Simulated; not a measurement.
## Ga, one cell by several methods

```
CELL_PARAMETERS angstrom
2.21602 -3.79899 0.00000
2.21602 3.79899 0.00000
0.00000 0.00000 4.55550
ATOMIC_POSITIONS crystal
Ga 0.65570 0.34430 0.41540
Ga 0.84430 0.15570 0.91540
Ga 0.34430 0.65570 0.58460
Ga 0.15570 0.84430 0.08460
```

Atoms are numbered in the order listed.

The conventional cell has a = 4.432 Å, b = 7.598 Å, c = 4.556 Å, α = 90.00°, β = 90.00°, γ = 90.00°. Ga (atom 1) is surrounded by 7 Ga at 2.49 to 2.75 Å.

The cell is the one relaxed in the Materials Project (mp-142), not relaxed further here; entries there can be hypothetical.

Methods: DFT, r2SCAN, PAW with the program's default frozen-core files, scalar-relativistic; DFT, r2SCAN, all-electron LAPW, scalar-relativistic.

For PAW: a Γ-centred 9×9×7 k mesh, Fermi–Dirac smearing of 0.03 eV, cutoff 500 eV, no spin polarisation; the PAW files were made with PBE, and the program remakes their frozen cores for this functional. LAPW targets a basis error of 1 meV/atom. The runs share mesh, smearing and spin set-up. Plane-wave (PAW) pressures include the program's estimate of the Pulay term.

Stress and pressure are positive in compression.

Levels count from the Fermi level.

PAW results:

```csv
quantity,PAW
pressure (GPa),0.08
stress xx (GPa),0.60
stress yy (GPa),-0.08
stress zz (GPa),-0.28
highest filled level at T (eV),-0.709
lowest empty level at T (eV),6.889
highest filled level at Γ (eV),-0.856
lowest empty level at Γ (eV),1.041
highest filled level at Σ0 (eV),-0.103
lowest empty level at Σ0 (eV),1.031
```

(1) What does full-potential LAPW give for the same quantities?

Results:

(1) 
```csv
quantity,LAPW
pressure (GPa),0.06
stress xx (GPa),0.57
stress yy (GPa),-0.10
stress zz (GPa),-0.28
highest filled level at T (eV),-0.707
lowest empty level at T (eV),6.892
highest filled level at Γ (eV),-0.858
lowest empty level at Γ (eV),1.039
highest filled level at Σ0 (eV),-0.097
lowest empty level at Σ0 (eV),1.033
```

Timing: of two timed runs behind this (inputs of 4 atoms), the shorter needed 1.8 min of wall time and the longer 3.3 min, on one thread (processor not recorded). Launch command: `dft run input.yaml --threads 1 --pin off --max-ram 4096MiB --backend cpu --events-out ev --progress --plain --runs-dir out`. The program was a development build.
